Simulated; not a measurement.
Runs of the program on SnTe. Symmetry: Fm-3m, No. 225, cubic system. Conventional cell: a = 6.302 Å, b = 6.302 Å, c = 6.302 Å, α = 90.00°, β = 90.00°, γ = 90.00°. Around Te (site symmetry m-3m) lie 6 Sn at 3.15 Å. Sn (site symmetry m-3m) has 6 Te at 3.15 Å as nearest neighbours.

```csv
task,level,potentials or basis,cell,k mesh,cutoff (eV),smearing,basis error allowed,mesh quality,gap on the mesh (eV),pressure (GPa),relaxed volume (Å³/atom)
relaxation of cell and atoms,RPBE+D4,"all-electron LAPW, scalar-relativistic",relaxed,7 × 7 × 7,-,fermi-dirac 0.05 eV,0.001 eV/atom,not flagged,-,0.0,(b)
relaxation of cell and atoms,PBEsol+D4,"all-electron LAPW, scalar-relativistic",relaxed,7 × 7 × 7,-,fermi-dirac 0.05 eV,0.001 eV/atom,not flagged,-,0.0,30.25
single point,PBE0,all-electron PAW datasets made for the crystal,as given,6 × 6 × 6,270,fermi-dirac 0.05 eV,-,not flagged,0.61,-,-
single point,PBE,all-electron PAW datasets made for the crystal,as given,6 × 6 × 6,240,fermi-dirac 0.05 eV,-,not flagged,0.10,(a),-
relaxation of cell and atoms,RPBE+D3(BJ),"all-electron LAPW, scalar-relativistic",relaxed,7 × 7 × 7,-,fermi-dirac 0.05 eV,0.001 eV/atom,not flagged,-,0.0,25.31
single point,PBE,"all-electron LAPW, scalar-relativistic",as given,7 × 7 × 7,185,gaussian 0.021 eV,0.001 eV/atom,not flagged,-,2.2,-
band structure,PBEsol,"all-electron LAPW, scalar-relativistic",as given,5 × 5 × 5,185,fermi-dirac 0.05 eV,0.001 eV/atom,not flagged,-,-0.4,-
relaxation of cell and atoms,PBE,"all-electron LAPW, scalar-relativistic",relaxed,7 × 7 × 7,-,fermi-dirac 0.05 eV,0.001 eV/atom,not flagged,-,0.0,(c)
single point,PBE,"all-electron LAPW, scalar-relativistic",as given,5 × 5 × 5,170,fermi-dirac 0.06 eV,0.002 eV/atom,not flagged,-,2.2,-
```

Alike in all rows: no spin polarisation.

Q: Estimate the missing entries.

A: (a) 2.3; (b) 30.84; (c) 32.92.

Caveats: spin-orbit coupling is left out, which moves the levels of the heavy elements (some runs); the volume moved by over 15 % (some runs); the volume moved by -19 % from the deposited cell, more than functionals usually miss (some runs).

A k mesh can miss the band edges, and the runs leave out spin-orbit coupling on Sn, Te.

Not every run made on this cell is shown here.

Wall times with 2 atoms in the input: PBE single point (3 runs), 3.8 to 9.6 s each; PBEsol band structure, 13 s; PBE cell relaxation, 17 s; RPBE+D4 cell relaxation, 17 s; PBEsol+D4 cell relaxation, 17 s; RPBE+D3(BJ) cell relaxation, 27 s; PBE0 single point, 6.3 min. They ran on one thread of various AMD EPYC and Arm Neoverse processors. Launch command: `dft run input.yaml --threads 1 --pin off --max-ram 3072MiB --backend cpu --events-out ev --progress --plain --runs-dir out`. Each time covers all that its run computed. The hosts were shared, and the program was a development build.
